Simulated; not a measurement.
# TiSi2: the effect of functional

TiSi2:

```
Ti Si
1.0
     1.76511   -6.75928    0.00000
     1.76511    6.75928    0.00000
     0.00000    0.00000    3.56517
Ti Si
2 4
Direct
  0.10312 0.89688 0.25000
  0.89688 0.10312 0.75000
  0.75031 0.24969 0.25000
  0.24969 0.75031 0.75000
  0.44175 0.55825 0.25000
  0.55825 0.44175 0.75000
```

The cell comes from a database or a generator and needn't be the stable form of this composition.

Alike in all runs:

- Program: an electronic-structure code
- Task: band structure
- Potentials or basis: all-electron LAPW, scalar-relativistic
- Cutoff: 212 eV (chosen from the basis error)
- Basis error allowed: 0.002 eV/atom
- k mesh: 8 × 8 × 8
- Occupations: fermi-dirac, width 0.05 eV
- Spin: no spin polarisation

| functional | pressure (GPa) | largest force (eV/Å) |
| --- | --- | --- |
| PBEsol | ? | ? |
| LDA | -5.4 | 0.11 |
| r2SCAN | -0.2 | 0.02 |

Q: What does the run with functional PBEsol give?

A: Pressure -2.2 GPa; largest force 0.20 eV/Å.

Runs at the PBE level aren't shown here.

Wall time of the runs with 6 atoms in the input: PBEsol band structure, 29 s; r2SCAN band structure, 32 s; LDA band structure, 33 s. They ran on 4 threads of Arm Neoverse V1. The times give a sense of scale, and aren't a controlled comparison. The hosts were shared with other jobs. The program was a development build.
